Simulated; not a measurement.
A plane-wave DFT run (scalar-relativistic PAW potentials unless the input names others): input and command.

```yaml
crystal:
  lattice:
    - [5.3565181498, 0.0, 0.0]
    - [0.0, -5.3565181498, 0.0]
    - [0.0, 0.0, -5.3565181498]
  atoms:
    - { symbol: Zn, position: [-0.0396025979, -0.0396025979, 0.0] }
    - { symbol: Zn, position: [0.5, 0.5, 0.0] }
    - { symbol: Zn, position: [0.5, 0.0, 0.5] }
    - { symbol: Zn, position: [0.0, 0.5, 0.5] }
    - { symbol: S, position: [0.75, 0.75, 0.75] }
    - { symbol: S, position: [0.25, 0.25, 0.75] }
    - { symbol: S, position: [0.25, 0.75, 0.25] }
    - { symbol: S, position: [0.75, 0.25, 0.25] }
basis:
  ecutwfc: 420
kpoints:
  mp_grid: { grid: [6, 6, 6], kspacing: 0.3 }
hamiltonian:
  xc: pbesol
scf:
  occupations: { method: gaussian, width: 0.05 }
  max_iter: 60
output:
  forces: true
  eigenvalues: true
  stress: true
```

```bash
dft run input.yaml --threads 1 --pin off --max-ram 2560MiB --backend cpu --events-out ev --progress --plain --runs-dir out
```

Problem. What will the program do with this input?

Solution. The program refuses it, because of a mesh typed together with a spacing (kpoints.mp_grid.kspacing: not typed → 0.3). Without that key it is accepted.

Abridged log:
```
Error: invalid value for `kpoints.mp_grid.kspacing`: mutually exclusive with `grid` — set one or the other
```